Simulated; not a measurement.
Runs of the program on LaSb. It takes space group Fm-3m (No. 225, cubic). Conventional cell: a = 6.490 Å, b = 6.490 Å, c = 6.490 Å, α = 90.00°, β = 90.00°, γ = 90.00°. Around La (site symmetry m-3m) lie 6 Sb at 3.25 Å. Sb (site symmetry m-3m) is surrounded by 6 La at 3.25 Å.

```csv
task,level,spin,cell,cutoff (eV),smearing,points for each segment of the path,mesh quality,gap on the mesh (eV),pressure (GPa)
band structure,HF,off,as given,420,fermi-dirac 0.05 eV,4,not flagged,3.71,(a)
relaxation of cell and atoms,HSEsol,off,relaxed,420,fermi-dirac 0.05 eV,-,coarse,none,0.0
band structure,HSEsol,off,as given,420,fermi-dirac 0.05 eV,4,coarse,none,-0.4
band structure,r2SCAN50,off,as given,500,fermi-dirac 0.05 eV,4,not flagged,1.23,2.0
single point,PBEsol0+D4,"SOC, no magnetisation",as given,420,gaussian 0.05 eV,-,coarse,none,(b)
```

Alike in all rows: potentials or basis built-in PAW; k mesh 4 × 4 × 4.

Estimate the missing entries.

(a) 9.7; (b) -1.4.

Caveats: some runs use coarse meshes; the magnetic or orbital state may not be the lowest; the PAW data sets come from PBE, with cores solved anew for the run's functional, which leaves a small shift of forces and pressure; the thresholds are loose for stress (some runs); spin-orbit coupling is left out, which moves the levels of the heavy elements (some runs); the plane-wave basis is chosen anew once the cell has moved, so the energies of steps on either side of that aren't comparable (some runs); pairwise dispersion overbinds metals, which lowers pressure and volume (some runs); the dispersion damping was fitted for another functional or another form of the correction (some runs).

A k mesh can miss the band edges, and rows without SOC leave out spin-orbit coupling on La, Sb.

A gap of «none» marks a metal or a gap under the smearing width.

Wall time of the runs with 2 atoms in the input: HSEsol cell relaxation, 67 s; PBEsol0+D4 single point with spin-orbit coupling, 94 s; HF band structure, 2.6 min; HSEsol band structure, 2.9 min; r2SCAN50 band structure, 4 min. They ran on 2 threads of various AMD EPYC and Intel Xeon processors. Launch command: `dft run input.yaml --threads 2 --pin off --max-ram 5632MiB --backend cpu --events-out ev --progress --plain --runs-dir out`. Each time covers all that its run computed. The hosts were shared with other jobs. The program was a development build.
